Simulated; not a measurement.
# TaS2: response to strain, part 2 of 2

TaS2 is deformed so: equal xx and yy strain of +2 %. What stress and forces result, by LAPW, PAW and all-electron datasets made for the crystal?

DFT PBEsol; a database cell (COD). «Crystal datasets» are all-electron PAW datasets made for this crystal.

### Step 5. Datasets made for this crystal

Input file input.yaml:

```yaml
crystal:
  lattice:
    - [3.417002163, 0.0, 0.0]
    - [-1.7085010815, 2.959210678, 0.0]
    - [0.0, 0.0, 5.86]
  atoms:
    - { symbol: Ta, position: [0.0, 0.0, 0.0] }
    - { symbol: S, position: [0.3333333333, 0.6666666667, 0.25] }
    - { symbol: S, position: [0.6666666667, 0.3333333333, 0.75] }
kpoints:
  mp_grid: { grid: [8, 8, 4] }
scf:
  occupations: { method: fermi_dirac, width: 0.02 }
hamiltonian:
  xc: pbesol
  pseudopotentials: { kind: all_electron, datasets: crystal }
output:
  forces: true
  stress: true
  eigenvalues: true
  efg: { contact_densities: true }
```

Command:

```console
dft run input.yaml --threads 1 --pin off --max-ram 4096MiB --backend cpu --events-out ev --progress --plain --runs-dir out
```

What it wrote:

```text
hamiltonian.pseudopotentials.datasets: crystal makes datasets for this crystal and solves the spheres of its atoms anew in each pass: cutoff 400.0 eV, the density's 1600.0 eV; for an error of 0.50 meV an atom under PBE, 1.5 meV for the cell; an energy difference from a run of another recipe may be off by several times the error for the cell, under r2SCAN by more, where some 0.1 meV an atom stays at smaller errors; S in spheres of 1.080 Å, 6 of its electrons in bands; Ta in spheres of 1.376 Å, 27 of its electrons in bands
band count auto-derived: 26 (N_el = 39.0; filled up to band 20; 24 by the electrons, moments and atoms)
Ta: output.efg is read without spin–orbit coupling, which moves field gradients at and beside such atoms by some per cent and up to a factor of two; PAW files take it under magnetization.noncollinear and magnetization.spin_orbit
Engine: dft
Pseudopotentials: kind: all_electron
Pseudopotential: Ta, paw, valence charge 27, recommended cutoff 400 eV (normal), Koelling and Harmon's equation, gaussian nucleus
Pseudopotential: S, paw, valence charge 6, recommended cutoff 400 eV (normal), Koelling and Harmon's equation, gaussian nucleus
Functional definition: PBEsol
  exchange = pbesol_x
  correlation = pbesol_c
Crystal: 3 atoms, lattice volume = 59.254 Å³
Basis set: ecut = 400 eV, 1075 PW (Γ), exchange–correlation on 48×48×80 points (8 copies of the dense FFT grid, shifted against one another)
Bands: 26, of which v1, the nominal top of the filled ones, is band 20 counted from 1 (19 counted from 0)
Symmetry: 12 space group operations
Space group: P-3m1 (ITA 164), of the structure as read, at distance tolerance 3.9e-5 Å
k-points: 35 of 256
Non-local potential: Ta, projectors of the file, l = 0: 2, l = 1: 2, l = 2: 1, l = 3: 2
Non-local potential: S, projectors of the file, l = 0: 1, l = 1: 1, l = 2: 2
PAW form: soft (Blöchl's): semilocal exchange-correlation on the pseudo side does not see the compensation charge
PAW one-centre angular grid: Ta, 590 points (default); XC on its mesh's 1823 points in the sphere
PAW one-centre angular grid: S, 110 points (default); XC on its mesh's 1909 points in the sphere
Initial density: superposition of atomic densities (neutral atoms: chi_scale 0, normalization atom)
Initial wavefunctions: pseudopotential atomic-orbital guess
Functional: x = pbesol(κ = 0.804, μ = 0.12345679012345678), c = pbesol(β = 0.046)
iter 1 solved again at ethr=1.56e-2 eV; its pass at ethr=1.00e-1 eV (dr2=6.09e0 eV) is discarded
SCF iter   1: F=—  HF=-446139.184849 eV  |F-HF|=—  |Δ(HF+E_count)|=         —  Δρ=7.43e-2  dr2=5.76e0  ethr=1.56e-2  ⟨swp⟩=2.2  Hψ=4809  notcnv=0
preconditioner: auto → LDOS  [insulator: Δε(μ)=0.117 eV  Ē_g=16.121 eV  σ=0.020 eV  W_gap=0.71  n_scr=22 (ndim 8)  ℏωp=26.9 eV  f_vac=0.019  D(μ)=1.25/eV (n_scr^D=2)  ε∞_Penn≈3.8  β→1.0]
SCF iter   2: F=—  HF=-446137.831078 eV  |F-HF|=—  |Δ(HF+E_count)|=    1.35e0  Δρ=3.87e-2  dr2=7.95e-1  ethr=1.48e-2  ⟨swp⟩=3.3  Hψ=2342  notcnv=0
SCF iter   3: F=—  HF=-446137.660807 eV  |F-HF|=—  |Δ(HF+E_count)|=   1.70e-1  Δρ=1.40e-2  dr2=1.91e-1  ethr=2.04e-3  ⟨swp⟩=3.3  Hψ=2356  notcnv=0  defer=1
SCF iter   4: F=—  HF=-446137.613926 eV  |F-HF|=—  |Δ(HF+E_count)|=   4.69e-2  Δρ=4.95e-3  dr2=2.53e-2  ethr=4.90e-4  ⟨swp⟩=3.1  Hψ=2469  notcnv=0  defer=1
SCF iter   5: F=—  HF=-446137.608172 eV  |F-HF|=—  |Δ(HF+E_count)|=   5.75e-3  Δρ=1.58e-3  dr2=2.66e-3  ethr=6.49e-5  ⟨swp⟩=3.4  Hψ=2018  notcnv=0  defer=2
iter 6 solved again at ethr=3.01e-7 eV; its pass at ethr=6.82e-6 eV (dr2=1.17e-4 eV) is discarded
SCF iter   6: F=—  HF=-446137.610622 eV  |F-HF|=—  |Δ(HF+E_count)|=   2.45e-3  Δρ=3.40e-4  dr2=1.10e-4  ethr=3.01e-7  ⟨swp⟩=3.1  Hψ=4497  notcnv=0  defer=2
SCF iter   7: F=—  HF=-446137.610608 eV  |F-HF|=—  |Δ(HF+E_count)|=   1.36e-5  Δρ=1.08e-4  dr2=1.15e-5  ethr=2.81e-7  ⟨swp⟩=2.7  Hψ=1638  notcnv=0  defer=1
SCF iter   8: F=—  HF=-446137.610519 eV  |F-HF|=—  |Δ(HF+E_count)|=   8.96e-5  Δρ=1.99e-5  dr2=3.16e-7  ethr=2.96e-8  ⟨swp⟩=3.0  Hψ=1783  notcnv=0  defer=1
SCF iter   9: F=-446137.610519 eV  HF=-446137.610519 eV  |F-HF|=1.21e-8  |Δ(HF+E_count)|=   3.59e-8  Δρ=5.64e-6  dr2=2.21e-8  ethr=8.11e-10  ⟨swp⟩=3.0  Hψ=1814  notcnv=0  defer=1
SCF 1 converged in 9 iterations: F = -446137.610519 eV  dr2 = 2.21e-8
  Residual-converged pass: ⟨swp⟩=3.8  Hψ=1942  notcnv=0  max |occ|·‖R‖ = 6.3e-6 eV (tolerance 6.5e-6 eV)  dr2=2.07e-8  dr2_onsite=6.31e-9  max |Δocc| = 1.8e-10
SCF converged after 9 iterations
Free energy (F): -446137.610519 eV
Harris-Foulkes:  -446137.610519 eV  (|F-HF|=1.21e-8)
Internal energy: -446137.604712 eV  (E = F + TS)
E sigma→0 (E₀):  -446137.607616 eV
Entropy (-TS):   -0.005807 eV (-1.936 meV/atom)
Past the cutoff: the bands carry plane waves up to 1.75 times it, of which those up to 1.5 times it add -0.000467 eV an atom, each by itself; the spheres take 0.000363 eV an atom off the energy for waves past 1.75 times it
By the cutoff:   a pressure is off by up to 0.008 GPa (1.2 times the spheres' own share and the shells' term, over an atom's volume, and 0.004 GPa: a bound that held against runs at twice the plane waves)
Past the cutoffs: a stress includes 0.0011 GPa for waves and charges beyond them, in addition to the slope of what the spheres take
In the spheres:  the bands' charges fall short by 3.6e-7 e at most (sound up to 1e-3)
Fermi energy:    12.483735 eV
--- Per-component energies (eV) ---
  The terms above E_closure are by the made datasets' own strengths, without shells solved beside the bands.
--- Forces (eV/Å), atoms counted from 1 ---
  atom   1  Ta     0.00000000    -0.00000000     0.00000000
  atom   2  S      0.00000000    -0.00000000     0.43386791
  atom   3  S     -0.00000000     0.00000000    -0.43386791
  max |Σ_I F_I| component: 2.89e-19 eV/Å
--- Stress (GPa, compression-positive) ---
       -3.278510       0.000000      -0.000000
        0.000000      -3.278510       0.000000
       -0.000000       0.000000       3.143515
  P = ⅓ Tr σ = -1.1378 GPa (-11.378 kbar)
--- PAW observables at the nuclei: V_zz in 10²¹ V/m², potentials from the cell's mean, atoms counted from 1 ---
  atom   1  Ta V_zz =   -15.988025   η = 0.0000   by run symmetry: allowed
            electrostatic potential = -14484.803193 V   contact ρ = 8140184.906995 e/Å³
  atom   2  S  V_zz =    -1.614378   η = 0.0000   by run symmetry: allowed
            electrostatic potential = -1635.445043 V   contact ρ = 19720.128233 e/Å³
  atom   3  S  V_zz =    -1.614378   η = 0.0000   by run symmetry: allowed
            electrostatic potential = -1635.445043 V   contact ρ = 19720.128233 e/Å³
--- Band table (eV; the first three rows and the last of 35) ---
  k-point 0: bands = ["-56.3291", "-22.8032", "-22.7979", "-22.7979", "-8.2092", "-8.1821", "-8.1624", "-8.1624", "-8.1556", "-8.1450", "-8.1450", "-2.4444", "-0.4322", "5.6931", "8.2322", "8.2322", "11.2298", "11.5814", "11.5814", "12.4423", "12.4423", "12.8282", "16.3861"]
  k-point 1: bands = ["-56.3291", "-22.8033", "-22.7979", "-22.7979", "-8.2093", "-8.1821", "-8.1624", "-8.1624", "-8.1556", "-8.1450", "-8.1450", "-2.3273", "-0.6645", "6.2050", "8.2475", "8.2475", "10.1078", "11.5088", "11.5088", "12.4272", "12.4272", "13.3704", "16.5910"]
  k-point 2: bands = ["-56.3291", "-22.8034", "-22.7979", "-22.7979", "-8.2093", "-8.1821", "-8.1624", "-8.1624", "-8.1556", "-8.1450", "-8.1450", "-2.1762", "-0.9218", "6.9475", "8.2632", "8.2632", "9.0263", "11.4390", "11.4390", "12.4116", "12.4116", "13.6249", "16.8108"]
  k-point 34: bands = ["-56.3183", "-22.9979", "-22.9318", "-22.7511", "-8.1985", "-8.1907", "-8.1634", "-8.1592", "-8.1506", "-8.1486", "-8.1467", "-0.5592", "-0.2851", "6.4672", "7.0814", "7.7358", "8.5728", "8.9227", "9.4184", "12.9987", "14.1609", "14.1976", "16.6321"]
```

Run time: 24 s. Hardware: 1 thread of Arm Neoverse N1, shared host; peak memory 0.6 GiB.

In short: pressure -1.14 GPa; no gap; largest force 0.434 eV/Å; Vzz Ta1 -15.99 (η = 0.00), S2 -1.61 (η = 0.00) (10²¹ V/m²).

### Step 6. Side by side

Stress (GPa, compression positive):

| method | xx | yy | zz | yz | xz | xy |
| --- | --- | --- | --- | --- | --- | --- |
| LAPW | -3.27 | -3.27 | 3.15 | 0.00 | 0.00 | 0.00 |
| PAW | -3.29 | -3.29 | 3.15 | 0.00 | 0.00 | 0.00 |
| crystal datasets | -3.28 | -3.28 | 3.14 | 0.00 | 0.00 | 0.00 |

Forces (eV/Å):

| atom | LAPW x | LAPW y | LAPW z | PAW x | PAW y | PAW z | crystal datasets x | crystal datasets y | crystal datasets z |
| --- | --- | --- | --- | --- | --- | --- | --- | --- | --- |
| Ta1 | 0.000 | 0.000 | 0.000 | 0.000 | 0.000 | 0.000 | 0.000 | 0.000 | 0.000 |
| S2 | 0.000 | 0.000 | 0.434 | 0.000 | 0.000 | 0.435 | 0.000 | 0.000 | 0.434 |
| S3 | 0.000 | 0.000 | -0.434 | 0.000 | 0.000 | -0.435 | 0.000 | 0.000 | -0.434 |

```
          method  pressure (GPa)  largest force (eV/Å)  Vzz Ta1 (10²¹ V/m²)  Vzz S2 (10²¹ V/m²)  SCF cycles, all passes
            LAPW           -1.13                 0.434                    –                   –                       8
             PAW           -1.15                 0.435               -16.21               -1.61                       7
crystal datasets           -1.14                 0.434               -15.99               -1.61                       9
```

### Step 7. Summary of results

This closing draws on all 2 parts.

```
                                 quantity                                              value
                                 pressure  LAPW -1.13, PAW -1.15, crystal datasets -1.14 GPa
largest shear or deviatoric stress (LAPW)                                           4.28 GPa
```

What this shows: The largest part of the stress beyond the pressure is 4.28 GPa in size, in the zz component; the atoms are carried along and not relaxed. No run of the undeformed cell stands beside it, so the pressure holds what the given cell had before the change. PAW: stress within 0.02 GPa of LAPW, forces within 1 meV/Å. Crystal datasets: stress within 0.01 GPa of LAPW, forces within 1 meV/Å. Spin-orbit coupling is left out, though the cell holds Ta; in elements this heavy it can shift bands and gaps by tenths of an eV.
